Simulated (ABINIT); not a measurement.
# InTe (Fm-3m) in ABINIT: a series of runs

One crystal, InTe, is run at these levels: PBE0-1/3, r2SCAN; tasks: single point.

Program: ABINIT 10.8.3 (patched build). These are calculated values, not measurements. Logs are shortened: lines on timing, memory, paths and dates and some standing lists are left out, and cuts for length are marked. The log counts tension as positive stress, the text compression.

## Step 1: The structure

Symmetry: Fm-3m, No. 225, cubic system. Conventional cell: a = 6.160 Å, b = 6.160 Å, c = 6.160 Å, α = 90.00°, β = 90.00°, γ = 90.00°. Te (site symmetry m-3m) has 6 In at 3.08 Å as nearest neighbours. In (site symmetry m-3m) has 6 Te at 3.08 Å as nearest neighbours.

## Step 2: Single point, PBE0-1/3

The input, run.abi:

```
# Pseudopotentials
pp_dirpath "./"
pseudos "52_Te_16_2.3_2.3_pbe_n_v1.0.psp8, 49_In_13_2.5_3.1_pbe_n_v1.0.psp8"

# Structure
acell 3*1.0 Angstrom
rprim
     0.0000000000     3.0800000000     3.0800000000
     3.0800000000     0.0000000000     3.0800000000
     3.0800000000     3.0800000000     0.0000000000
ntypat 2
znucl 52 49
natom 2
typat 1 2
xcart
     3.0800000000     3.0800000000     3.0800000000
     0.0000000000     0.0000000000     0.0000000000 Angstrom

# Plane-wave basis
ecut 27.0

# k points
kptopt 1
ngkpt 3 3 3
nshiftk 1
shiftk 0.0 0.0 0.0

# Exchange and correlation
ixc 42

# Bands and occupations
nband 19
occopt 3
tsmear 0.00183747

# SCF cycle
nstep 60
toldfe 1.0e-7

# Output
iomode 3
prtwf 0
prtden 0
prteig 0
prtebands 0
enunit 2
```

Potentials or basis: SPMS NC PBE v1.0.

On the command line:

```
$ mpirun --bind-to none -np 4 abinit run.abi > log 2>&1
```

run.abo:

```text
.Version 10.8.3 of ABINIT
 Symmetries : space group Fm -3 m (#225); Bravais cF (face-center cubic)
================================================================================
 Values of the parameters that define the memory need of the present run
     intxc =       0    ionmov =       0      iscf =       7    lmnmax =       6
     lnmax =       6     mgfft =      40  mpssoang =       3    mqgrid =    3001
     natom =       2  nloc_mem =       1    nspden =       1   nspinor =       1
    nsppol =       1      nsym =      48    n1xccc =    2501    ntypat =       2
    occopt =       3   xclevel =       2
       mpw =        2685          nfft =       64000          nkpt =           4
================================================================================
================================================================================

--------------------------------------------------------------------------------
------------- Echo of variables that govern the present computation ------------
--------------------------------------------------------------------------------
 -outvars: echo values of preprocessed input variables --------
            acell      1.8897261259E+00  1.8897261259E+00  1.8897261259E+00 Bohr
              amu      1.27600000E+02  1.14820000E+02
             ecut      2.70000000E+01 Hartree
           enunit           2
              ixc          42
         kptrlatt        3    0    0      0    3    0      0    0    3
          kptrlen      2.46936812E+01
            natom           2
            nband          19
          nbandhf          19
            ngfft          40      40      40
             nkpt           4
           nkpthf          27
            nstep          60
             nsym          48
           ntypat           2
           occopt           3
           prtden           0
        prtebands           0
           prteig           0
            prtwf           0
            rprim      0.0000000000E+00  3.0800000000E+00  3.0800000000E+00
                       3.0800000000E+00  0.0000000000E+00  3.0800000000E+00
                       3.0800000000E+00  3.0800000000E+00  0.0000000000E+00
          spgroup         225
           toldfe      1.00000000E-07 Hartree
           tsmear      1.83747000E-03 Hartree
            typat      1  2
          usefock           1
           xangst      3.0800000000E+00  3.0800000000E+00  3.0800000000E+00
                       0.0000000000E+00  0.0000000000E+00  0.0000000000E+00
            xcart      5.8203564678E+00  5.8203564678E+00  5.8203564678E+00
                       0.0000000000E+00  0.0000000000E+00  0.0000000000E+00
             xred      5.0000000000E-01  5.0000000000E-01  5.0000000000E-01
                       0.0000000000E+00  0.0000000000E+00  0.0000000000E+00
            znucl       52.00000   49.00000

================================================================================

 chkinp: Checking input parameters for consistency.

================================================================================
== DATASET  1 ==================================================================

--- !DatasetInfo
iteration_state: {dtset: 1, }
dimensions: {natom: 2, nkpt: 4, mband: 19, nsppol: 1, nspinor: 1, nspden: 1, mpw: 2685, }
cutoff_energies: {ecut:  27.0, pawecutdg:  -1.0, }
electrons: {nelect:   2.90000000E+01, charge:   0.00000000E+00, occopt:   3.00000000E+00, tsmear:   1.83747000E-03, }
meta: {optdriver: 0, ionmov: 0, optcell: 0, iscf: 7, paral_kgb: 0, }
...

 Exchange-correlation functional for the present dataset will be:
  modified PBE0 with alpha=0.33

 Real(R)+Recip(G) space primitive vectors, cartesian coordinates (Bohr,Bohr^-1):
 R(1)=  0.0000000  5.8203565  5.8203565  G(1)= -0.0859054  0.0859054  0.0859054
 R(2)=  5.8203565  0.0000000  5.8203565  G(2)=  0.0859054 -0.0859054  0.0859054
 R(3)=  5.8203565  5.8203565  0.0000000  G(3)=  0.0859054  0.0859054 -0.0859054
 Unit cell volume ucvol=  3.9434719E+02 bohr^3
 Angles (23,13,12)=  6.00000000E+01  6.00000000E+01  6.00000000E+01 degrees

 getcut: wavevector=  0.0000  0.0000  0.0000  ngfft=  40  40  40
         ecut(hartree)=     27.000   => boxcut(ratio)=   2.07754

--- Pseudopotential description ------------------------------------------------
- pspini: atom type   1  psp file is ./52_Te_16_2.3_2.3_pbe_n_v1.0.psp8
    8   11    2    4       600   0.00000      pspcod,pspxc,lmax,lloc,mmax,r2well
    5.99000000000000    5.00000000000000    0.00000000000000   rchrg,fchrg,qchrg
     nproj     2     2     2
     extension_switch     1

- pspini: atom type   2  psp file is ./49_In_13_2.5_3.1_pbe_n_v1.0.psp8
    8   11    2    4       600   0.00000      pspcod,pspxc,lmax,lloc,mmax,r2well
    5.99000000000000    5.00000000000000    0.00000000000000   rchrg,fchrg,qchrg
     nproj     2     2     2
     extension_switch     1

   1.98751729E+03                                ecore*ucvol(ha*bohr**3)
--------------------------------------------------------------------------------

================================================================================

--- !BeginCycle
iteration_state: {dtset: 1, }
solver: {iscf: 7, nstep: 60, nline: 4, wfoptalg: 0, }
tolerances: {toldfe: 1.00E-07, }
...

     iter   Etot(hartree)      deltaE(h)  residm     vres2
 ETOT  1  -154.77555683598    -1.548E+02 8.737E-02 1.727E+02
 ETOT  2  -159.98167234579    -5.206E+00 1.747E-04 1.164E+02
 ETOT  3  -160.02425904818    -4.259E-02 3.456E-04 5.648E+01
 ETOT  4  -160.03211658338    -7.858E-03 1.091E-04 7.084E+00
 ETOT  5  -160.03412443253    -2.008E-03 2.512E-05 7.260E-01
 ETOT  6  -160.03446739483    -3.430E-04 4.794E-06 1.060E-01
 ETOT  7  -160.03451683049    -4.944E-05 1.881E-06 4.407E-03
 ETOT  8  -160.03452221396    -5.383E-06 6.520E-07 1.809E-03
 ETOT  9  -160.03452279845    -5.845E-07 3.020E-07 1.132E-03
 ETOT 10  -160.03452288479    -8.633E-08 1.389E-07 4.561E-04
 ETOT 11  -160.03452295910    -7.431E-08 7.067E-08 3.281E-06

 At SCF step   11, etot is converged :
  for the second time, diff in etot=  7.431E-08 < toldfe=  1.000E-07

 Cartesian components of stress tensor (hartree/bohr^3)
  sigma(1 1)=  3.43265919E-05  sigma(3 2)=  0.00000000E+00
  sigma(2 2)=  3.43265919E-05  sigma(3 1)=  0.00000000E+00
  sigma(3 3)=  3.43265919E-05  sigma(2 1)=  0.00000000E+00

--- !ResultsGS
iteration_state: {dtset: 1, }
comment   : Summary of ground state results
lattice_vectors:
- [  0.0000000,   5.8203565,   5.8203565, ]
- [  5.8203565,   0.0000000,   5.8203565, ]
- [  5.8203565,   5.8203565,   0.0000000, ]
lattice_lengths: [   8.23123,    8.23123,    8.23123, ]
lattice_angles: [ 60.000,  60.000,  60.000, ] # degrees, (23, 13, 12)
lattice_volume:   3.9434719E+02
convergence: {deltae: -7.431E-08, res2:  3.281E-06, residm:  7.067E-08, diffor: null, }
etotal    :  -1.60034523E+02
entropy   :   0.00000000E+00
fermie    :   1.80475451E-01
cartesian_stress_tensor: # hartree/bohr^3
- [  3.43265919E-05,   0.00000000E+00,   0.00000000E+00, ]
- [  0.00000000E+00,   3.43265919E-05,   0.00000000E+00, ]
- [  0.00000000E+00,   0.00000000E+00,   3.43265919E-05, ]
pressure_GPa:  -1.0099E+00
xred      :
- [  5.0000E-01,   5.0000E-01,   5.0000E-01, Te]
- [  0.0000E+00,   0.0000E+00,   0.0000E+00, In]
cartesian_forces: # hartree/bohr
- [ -0.00000000E+00,  -0.00000000E+00,  -0.00000000E+00, ]
- [ -0.00000000E+00,  -0.00000000E+00,  -0.00000000E+00, ]
force_length_stats: {min:   0.00000000E+00, max:   0.00000000E+00, mean:   0.00000000E+00, }
...

 Integrated electronic density in atomic spheres:
 ------------------------------------------------
 Atom  Sphere_radius  Integrated_density
    1        2.00000         11.97800418
    2        2.00000          9.82930659
================================================================================

 ----iterations are completed or convergence reached----

 Mean square residual over all n,k,spin=   20.299E-10; max=  70.673E-09
 reduced coordinates (array xred) for    2 atoms
       0.500000000000      0.500000000000      0.500000000000
       0.000000000000      0.000000000000      0.000000000000
 rms dE/dt=  0.0000E+00; max dE/dt=  0.0000E+00; dE/dt below (all hartree)
    1       0.000000000000      0.000000000000      0.000000000000
    2       0.000000000000      0.000000000000      0.000000000000

 cartesian coordinates (angstrom) at end:
    1      3.08000000000000     3.08000000000000     3.08000000000000
    2      0.00000000000000     0.00000000000000     0.00000000000000

 cartesian forces (hartree/bohr) at end:
    1     -0.00000000000000    -0.00000000000000    -0.00000000000000
    2     -0.00000000000000    -0.00000000000000    -0.00000000000000
 frms,max,avg= 0.0000000E+00 0.0000000E+00   0.000E+00  0.000E+00  0.000E+00 h/b

 cartesian forces (eV/Angstrom) at end:
    1     -0.00000000000000    -0.00000000000000    -0.00000000000000
    2     -0.00000000000000    -0.00000000000000    -0.00000000000000
 frms,max,avg= 0.0000000E+00 0.0000000E+00   0.000E+00  0.000E+00  0.000E+00 e/A
 length scales=  1.889726125908  1.889726125908  1.889726125908 bohr
              =  1.000000000000  1.000000000000  1.000000000000 angstroms
 Fermi (or HOMO) energy (hartree) =   0.18048   Average Vxc (hartree)=  -0.27543
 Eigenvalues (hartree) for nkpt=   4  k points:
 kpt#   1, nband= 19, wtk=  0.03704, kpt=  0.0000  0.0000  0.0000 (reduced coord)
  -1.19799   -1.19799   -1.19734   -1.19734   -1.19734   -0.39165   -0.39165   -0.39029
  -0.39029   -0.39029   -0.34202    0.10922    0.10922    0.10922    0.11232    0.45349
   0.45349    0.45350    0.47310
      occupation numbers for kpt#   1
   2.00000    2.00000    2.00000    2.00000    2.00000    2.00000    2.00000    2.00000
   2.00000    2.00000    2.00000    2.00000    2.00000    2.00000    2.00000    0.00000
   0.00000    0.00000    0.00000
 prteigrs : prtvol=0 or 1, do not print more k-points.

 Fermi (or HOMO) energy (eV) =   4.91099   Average Vxc (eV)=  -7.49487
 Eigenvalues (   eV  ) for nkpt=   4  k points:
 kpt#   1, nband= 19, wtk=  0.03704, kpt=  0.0000  0.0000  0.0000 (reduced coord)
 -32.59903  -32.59903  -32.58127  -32.58127  -32.58127  -10.65727  -10.65727  -10.62020
 -10.62020  -10.62020   -9.30688    2.97213    2.97213    2.97213    3.05636   12.34010
  12.34018   12.34025   12.87374
 prteigrs : prtvol=0 or 1, do not print more k-points.

--- !EnergyTerms
iteration_state     : {dtset: 1, }
comment             : Components of total free energy in Hartree
kinetic             :  8.01152295664770E+01
hartree             :  3.37322258978094E+01
xc                  : -3.43123797361213E+01
Ewald energy        : -1.03167876180977E+02
psp_core            :  5.04001893994741E+00
local_psp           : -1.07695715063823E+02
non_local_psp+x     : -3.37448999382823E+01
internal            : -1.60033396514970E+02
'-kT*entropy'       : -1.12644412508611E-03
total_energy        : -1.60034522959095E+02
...

--- !EnergyTermsDC
iteration_state     : {dtset: 1, }
comment             : '"Double-counting" decomposition of free energy'
band_energy         : -1.61535694912353E+01
Ewald energy        : -1.03167876180977E+02
psp_core            :  5.04001893994741E+00
xc_dc               : -4.57517903327348E+01
internal            : -1.60033217065000E+02
'-kT*entropy'       : -1.12644412508611E-03
total_energy_dc     : -1.60034343509125E+02
...

 Cartesian components of stress tensor (hartree/bohr^3)
  sigma(1 1)=  3.43265919E-05  sigma(3 2)=  0.00000000E+00
  sigma(2 2)=  3.43265919E-05  sigma(3 1)=  0.00000000E+00
  sigma(3 3)=  3.43265919E-05  sigma(2 1)=  0.00000000E+00

-Cartesian components of stress tensor (GPa)         [Pressure= -1.0099E+00 GPa]
- sigma(1 1)=  1.00992320E+00  sigma(3 2)=  0.00000000E+00
- sigma(2 2)=  1.00992320E+00  sigma(3 1)=  0.00000000E+00
- sigma(3 3)=  1.00992320E+00  sigma(2 1)=  0.00000000E+00

== END DATASET(S) ==============================================================
================================================================================

 -outvars: echo values of variables after computation  --------
            acell      1.8897261259E+00  1.8897261259E+00  1.8897261259E+00 Bohr
           etotal     -1.6003452296E+02
            fcart     -0.0000000000E+00 -0.0000000000E+00 -0.0000000000E+00
                      -0.0000000000E+00 -0.0000000000E+00 -0.0000000000E+00
            rprim      0.0000000000E+00  3.0800000000E+00  3.0800000000E+00
                       3.0800000000E+00  0.0000000000E+00  3.0800000000E+00
                       3.0800000000E+00  3.0800000000E+00  0.0000000000E+00
           strten      3.4326591875E-05  3.4326591875E-05  3.4326591875E-05
                       0.0000000000E+00  0.0000000000E+00  0.0000000000E+00
           xangst      3.0800000000E+00  3.0800000000E+00  3.0800000000E+00
                       0.0000000000E+00  0.0000000000E+00  0.0000000000E+00
             xred      5.0000000000E-01  5.0000000000E-01  5.0000000000E-01
                       0.0000000000E+00  0.0000000000E+00  0.0000000000E+00
 Calculation completed.
```

Run time: 4.2 min. Hardware: 4 MPI ranks of Arm Neoverse V1, shared host; peak memory 0.36 GiB.

What came out:

| Quantity | Value |
| --- | --- |
| Free energy | -4354.7612 eV |
| Pressure | -1.0 GPa |
| Band gap on the k mesh | none (metal or under the smearing width) |
| Valence electrons inside the program's atomic spheres | Te 11.98; In 9.83 |

Levels at points of the mesh, in eV from the Fermi level:
| k point | band 13 | band 14 | band 15 | band 16 | band 17 | band 18 |
| --- | --- | --- | --- | --- | --- | --- |
| (0.00, 0.00, 0.00) | -1.94 | -1.94 | -1.85 | 7.43 | 7.43 | 7.43 |

Caveat: the k mesh is coarse (spacing up to 0.59 Å⁻¹), so the values aren't converged, least of all with exact exchange; exact exchange is summed on a coarse mesh, which widens gaps by tenths of an eV; the potentials were made for another functional, which shifts forces and pressure. The run has no spin-orbit coupling, so splittings on Te are missing.

## Step 3: Single point, r2SCAN

The input, run.abi:

```
# Pseudopotentials
pp_dirpath "./"
pseudos "Te.GGA_PBE-JTH.xml, In.GGA_PBE-JTH.xml"

# Structure
acell 3*1.0
rprim
     0.0000000000     5.8203564638     5.8203564638
     5.8203564638     0.0000000000     5.8203564638
     5.8203564638     5.8203564638     0.0000000000
ntypat 2
znucl 52 49
natom 2
typat 1 2
xred
     0.5000000000     0.5000000000     0.5000000000
     0.0000000000     0.0000000000     0.0000000000

# Plane-wave basis
ecut 20.0
pawecutdg 40.0

# k points
kptopt 1
ngkpt 3 3 3
nshiftk 1
shiftk 0.0 0.0 0.0

# Exchange and correlation
ixc -497498
usekden 1
pawxcdev 0

# Bands and occupations
nband 14
occopt 3
tsmear 0.05 eV

# SCF cycle
nstep 100
tolvrs 1.0e-7

# Output
iomode 3
prtwf 0
prteig 0
prtebands 0
enunit 2
prtden 1
prtvha 1
prtvclmb 1
prtpot 1
```

Potentials or basis: JTH PAW PBE v2.0.

On the command line:

```
$ abinit run.abi > log 2>&1
```

It took 18 s on 1 thread of Arm Neoverse V2, shared host; peak memory 0.14 GiB.

Results (log left out):

```yaml
Free_energy: -669.2553 eV
Band_gap_on_the_k_mesh: none (metal or under the smearing width)
Valence_electrons_inside_the_program's_atomic_spheres: Te 3.16; In 11.07
```

Levels at points of the mesh, in eV from the Fermi level:
```
           k point  band 6  band 7  band 8  band 9  band 10  band 11  band 12  band 13  band 14
(0.00, 0.00, 0.00)  -12.38   -1.20   -1.04   -1.04    -1.04     6.57     6.57     6.58     6.71
```

Caveat: the k mesh is coarse (spacing up to 0.59 Å⁻¹), so the values aren't converged; the cutoff is too short for stress, so the log's stress isn't used; totals of a meta-GGA on PAW files have another zero than those of a GGA; the PAW data sets were made with another functional, which shifts forces and pressure a little. Spin-orbit coupling is left out, which matters for the levels of Te.
